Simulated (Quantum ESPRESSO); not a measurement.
## CaO in Quantum ESPRESSO: the effect of exact exchange

CaO:

```xyz
2
Lattice="0.0000 2.4036 2.4036 2.4036 0.0000 2.4036 2.4036 2.4036 0.0000" Properties=species:S:1:pos:R:3 pbc="T T T"
Ca    0.0000    0.0000    0.0000
O     2.4036    2.4036    2.4036
```

The cell is a database's computed one.

Alike in all runs:

| Property | Result |
| --- | --- |
| Program | Quantum ESPRESSO 7.5 |
| Task | single point |
| Functional | PBE0 |
| Potentials or basis | SG15 PBE 1.2 |
| Cutoff | 1197 eV |
| Density cutoff | 4789 eV |
| k mesh | 4 × 4 × 4 |
| Occupations | fixed |
| Spin | no spin polarisation |

| exact exchange | gap on the mesh (eV) |
| --- | --- |
| 0.05 | 4.11 |
| 0.1 | 4.58 |
| 0.15 | 5.06 |
| 0.25 | 6.03 |
| 0.35 | 7.02 |
| 0.5 | ? |

Problem. What does the run with exact exchange 0.5 give?

Solution. gap on the mesh 8.52 eV.

Worked out: A straight line through the other rows of the gap on the mesh, of slope 9.71 eV per unit of exact exchange, extrapolates to 8.47 eV, against the run's 8.52.

Caveats: all runs use coarse meshes.

A k mesh can miss the band edges.

Timing: 6 timed runs behind this (PBE0 single point; inputs of 2 atoms) took 3.4 to 5 min of wall time each (median 4.2 min), on 2 MPI ranks of Arm Neoverse N1. The hosts were shared, so the times are rough.
